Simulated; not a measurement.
# HfO2 (P2_12_12): settings compared, part 2 of 2

The steps go on from the part before.

## Step 4: Relaxation of cell and atoms, BLYP+D3(BJ)

input.yaml

```yaml
crystal:
  lattice:
    - [5.0803194, 0.0, 0.0]
    - [0.0, 5.16486745, 0.0]
    - [0.0, 0.0, 4.89088365]
  atoms:
    - { symbol: Hf, position: [0.22259082, 0.78179958, 0.27206794] }
    - { symbol: Hf, position: [0.72259082, 0.71820042, 0.72793206] }
    - { symbol: Hf, position: [0.77740918, 0.21820042, 0.27206794] }
    - { symbol: Hf, position: [0.27740918, 0.28179958, 0.72793206] }
    - { symbol: O, position: [0.18681532, 0.16364878, 0.10453462] }
    - { symbol: O, position: [0.68681532, 0.33635122, 0.89546538] }
    - { symbol: O, position: [0.81318468, 0.83635122, 0.10453462] }
    - { symbol: O, position: [0.31318468, 0.66364878, 0.89546538] }
    - { symbol: O, position: [0.0, 0.5, 0.48905445] }
    - { symbol: O, position: [0.5, 0.0, 0.51094555] }
    - { symbol: O, position: [0.0, 0.0, 0.57562499] }
    - { symbol: O, position: [0.5, 0.5, 0.42437501] }
hamiltonian:
  xc: blyp
  pseudopotentials: { kind: paw }
  dispersion: d3bj
kpoints:
  mp_grid: { grid: [5, 5, 6] }
scf:
  occupations: { method: fermi_dirac, width: 0.05 }
output:
  forces: true
  stress: true
  eigenvalues: true
relax:
  f_tol: 0.01
  max_steps: 40
  cell: { stress_tol: 0.05 }
```

Launch:

```bash
$ dft run input.yaml --threads 4 --pin off --max-ram 11264MiB --backend cpu --events-out ev --progress --plain --runs-dir out
```

Run time: 56 s. Hardware: 4 threads of Intel Xeon 6975P-C (Granite Rapids), shared host; peak memory 0.81 GiB.

The run converged. Its results:

```yaml
Free_energy: -67563.4679 eV
Relaxed_volume: 11.04 Å³/atom
Relaxed_cell: a = 5.137 Å, b = 5.213 Å, c = 4.945 Å, α = 90.00°, β = 90.00°, γ = 90.00°
Space_group_after_relaxing_to_0.05_Å: P2_12_12 (No. 18)
Energy_gained_by_relaxing: 8.9 meV/atom
Ionic_steps: 9
Pressure_after_relaxing: 0.0 GPa
Band_gap_on_the_k_mesh: 3.84 eV, direct
```

Step by step:
```tsv
step	energy change (eV)	largest force (eV/Å)	volume (Å³)
1	0.0000	0.2619	128.33
2	-0.0664	0.0773	133.32
3	-0.0782	0.0720	132.27
4	-0.0795	0.0258	132.26
5	-0.0796	0.0194	132.25
6	-0.0797	0.0023	132.24
7	-0.1071	0.0037	132.24
8	-0.1061	0.0009	132.43
9	-0.1073	0.0013	132.43
```

Final structure:
```yaml
crystal:
  lattice:
    - [5.13650, 0.00000, 0.00000]
    - [0.00000, 5.21317, 0.00000]
    - [0.00000, 0.00000, 4.94548]
  atoms:
    - { symbol: Hf, position: [0.22271, 0.78121, 0.27112] }
    - { symbol: Hf, position: [0.72271, 0.71879, 0.72888] }
    - { symbol: Hf, position: [0.77729, 0.21879, 0.27112] }
    - { symbol: Hf, position: [0.27729, 0.28121, 0.72888] }
    - { symbol: O, position: [0.18598, 0.16449, 0.10404] }
    - { symbol: O, position: [0.68598, 0.33551, 0.89596] }
    - { symbol: O, position: [0.81402, 0.83551, 0.10404] }
    - { symbol: O, position: [0.31402, 0.66449, 0.89596] }
    - { symbol: O, position: [0.00000, 0.50000, 0.48994] }
    - { symbol: O, position: [0.50000, 0.00000, 0.51006] }
    - { symbol: O, position: [0.00000, 0.00000, 0.57672] }
    - { symbol: O, position: [0.50000, 0.50000, 0.42328] }
```

Levels at points of the mesh, in eV from the valence-band top:
```csv
k point,band 74,band 75,band 76,band 77,band 78,band 79
"(0.00, 0.00, 0.00)",-0.24,-0.15,-0.15,4.09,4.60,5.01
"(0.00, 0.00, -0.50)",-0.64,-0.03,0.00,3.84,4.85,5.40
```

Caveat: odd divisions of the mesh miss points on the zone boundary, where band edges often lie, so the gap on the mesh can be too wide; the plane-wave basis is chosen anew once the cell has moved, so the energies of steps on either side of that aren't comparable; the pressure holds a Pulay correction of +1.0 GPa for the finite cutoff; spin-orbit coupling is left out, which moves the levels of the heavy elements; the PAW data sets come from PBE, with cores solved anew for the run's functional, which leaves a small shift of forces and pressure. A k mesh can miss the band edges.

## Step 5: Single point, PBE

Edit input.yaml of step 4 so:

```diff
@@ -19,7 +19,6 @@
 hamiltonian:
-  xc: blyp
+  xc: pbe
   pseudopotentials: { kind: paw }
-  dispersion: d3bj
 kpoints:
-  mp_grid: { grid: [5, 5, 6] }
+  mp_grid: { grid: [4, 4, 4] }
 scf:
@@ -30,5 +29 @@
   eigenvalues: true
-relax:
-  f_tol: 0.01
-  max_steps: 40
-  cell: { stress_tol: 0.05 }
```

Launch:

```bash
$ dft run input.yaml --threads 4 --pin off --max-ram 11264MiB --backend cpu --events-out ev --progress --plain --runs-dir out
```

Wall time 3.6 s (4 threads of Intel Xeon 6975P-C (Granite Rapids), shared host); peak memory 0.7 GiB.

Results (log left out):

| Quantity | Value |
| --- | --- |
| Free energy | -67445.5002 eV |
| Pressure | 9.9 GPa |
| Largest force | 0.184 eV/Å |
| Band gap on the k mesh | 3.86 eV, direct |

Forces on the atoms (eV/Å):
```
Hf   0.066 -0.063 -0.037
Hf   0.066  0.063  0.037
Hf  -0.066  0.063 -0.037
Hf  -0.066 -0.063  0.037
O    0.045  0.080  0.159
O    0.045 -0.080 -0.159
O   -0.045 -0.080  0.159
O   -0.045  0.080 -0.159
O    0.000  0.000 -0.004
O    0.000  0.000  0.004
O    0.000  0.000  0.174
O    0.000  0.000 -0.174
```

Stress tensor (GPa, compression positive):
```
 9.38  0.00  0.00
 0.00 10.10  0.00
 0.00  0.00 10.37
```

Levels at points of the mesh, in eV from the valence-band top:
```tsv
k point	band 72	band 73	band 74	band 75	band 76	band 77	band 78	band 79	band 80	band 81
(0.00, 0.00, 0.00)	-1.16	-1.02	-0.22	-0.16	-0.15	4.12	4.69	5.09	5.54	5.63
(0.00, 0.00, -0.50)	-0.93	-0.79	-0.66	-0.04	0.00	3.86	4.90	5.52	5.61	5.61
(0.00, -0.50, 0.00)	-0.94	-0.60	-0.60	-0.21	-0.21	4.63	4.63	5.47	5.47	5.74
(0.00, -0.50, -0.50)	-1.25	-0.76	-0.76	-0.19	-0.19	4.74	4.74	5.25	5.25	5.82
(-0.50, 0.00, 0.00)	-1.07	-0.56	-0.56	-0.24	-0.24	4.66	4.66	5.61	5.61	5.81
(-0.50, 0.00, -0.50)	-1.40	-0.82	-0.82	-0.22	-0.22	4.78	4.78	5.14	5.14	5.78
(-0.50, -0.50, 0.00)	-1.36	-0.88	-0.88	-0.40	-0.40	5.03	5.03	5.71	5.71	5.75
(-0.50, -0.50, -0.50)	-1.55	-1.46	-1.46	-0.26	-0.26	5.08	5.08	5.29	5.29	5.43
```

Caveat: the pressure holds a Pulay correction of +0.9 GPa for the finite cutoff; spin-orbit coupling is left out, which moves the levels of the heavy elements.

## Step 6: Summary

| task | level | U | cell | k mesh | hubbard projectors | double counting | gap on the mesh (eV) | pressure (GPa) | relaxed volume (Å³/atom) | largest force (eV/Å) |
| --- | --- | --- | --- | --- | --- | --- | --- | --- | --- | --- |
| relaxation of cell and atoms | LDA+U | Hf d U = 1 eV | relaxed | 5 × 5 × 6 | ortho-atomic (the default) | fll (the default) | 3.83 | 0.0 | 10.52 | - |
| relaxation of cell and atoms | PBEsol+D3(BJ) | - | relaxed | 5 × 5 × 6 | - | - | 3.72 | 0.0 | 10.58 | 0.01 |
| relaxation of cell and atoms | BLYP+D3(BJ) | - | relaxed | 5 × 5 × 6 | - | - | 3.84 | 0.0 | 11.04 | - |
| single point | PBE | - | as given | 4 × 4 × 4 | - | - | 3.86 | 9.9 | - | 0.18 |

Alike in all rows: potentials or basis built-in PAW; no spin polarisation; cutoff (eV) 420; smearing fermi-dirac 0.05 eV.

Caveats: spin-orbit coupling is left out, which moves the levels of the heavy elements; odd divisions of the mesh miss points on the zone boundary, where band edges often lie, so the gap on the mesh can be too wide (some runs); the plane-wave basis is chosen anew once the cell has moved, so the energies of steps on either side of that aren't comparable (some runs); the PAW data sets come from PBE, with cores solved anew for the run's functional, which leaves a small shift of forces and pressure (some runs).

Absolute energies hang on the potentials; compare differences alone.
